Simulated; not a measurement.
A run of the program is set up as follows.

Contents of input.yaml:

```yaml
crystal:
  lattice:
    - [4.160937, 0.0, 0.0]
    - [0.0, 4.160937, 0.0]
    - [0.0, 0.0, 3.887643]
  atoms:
    - { symbol: Cu, position: [0.5, 0.0, 0.5] }
    - { symbol: Cu, position: [0.0, 0.5, 0.5] }
    - { symbol: Cu, position: [0.0, 0.0, 0.0] }
    - { symbol: O, position: [0.0, 0.0, 0.5] }
    - { symbol: O, position: [0.5, 0.0, 0.0] }
    - { symbol: O, position: [0.0, 0.5, 0.0] }
hamiltonian:
  xc: pbe
  pseudopotentials: { kind: paw }
kpoints:
  mp_grid: { grid: [7, 7, 7] }
  band_path:
    path:
      - [[0.0, 0.0, 0.0], [0.0, 0.5, 0.0], [0.5, 0.5, 0.0], [0.0, 0.0, 0.0], [0.0, 0.0, 0.5], [0.0, 0.5, 0.5], [0.5, 0.5, 0.5], [0.0, 0.0, 0.5]]
      - [[0.0, 0.5, 0.0], [0.0, 0.5, 0.5]]
      - [[0.5, 0.5, 0.0], [0.5, 0.5, 0.5]]
    npoints: 14
scf:
  occupations: { method: fermi_dirac, width: 0.05 }
  n_extra_bands: 15
output:
  forces: true
  stress: true
  eigenvalues: true
  fatbands: true
```

Potentials or basis: built-in PAW.

Run with:

```bash
$ dft run input.yaml --threads 2 --pin off --max-ram 5632MiB --backend cpu --events-out ev --progress --plain --runs-dir out
```

(1) What does it give for the band gap on the k mesh?

(2) Predict the pressure.

## Answers

(1) none (metal or under the smearing width).

(2) 1.8 GPa.

Caveat: the pressure holds a Pulay correction of +0.7 GPa for the finite cutoff; an odd number of electrons without spin polarisation forces a metal; a magnetic or distorted state may lie lower; the run has no spin polarisation; semilocal functionals often make such compounds metallic where correlation or magnetic order opens a gap, which also shifts bond lengths.

Run time: the PBE band structure behind this (6 atoms in its input) took 14 s of wall time on 2 threads of Arm Neoverse V1, with a peak memory of 0.42 GiB. The host was shared, and the program was a development build.
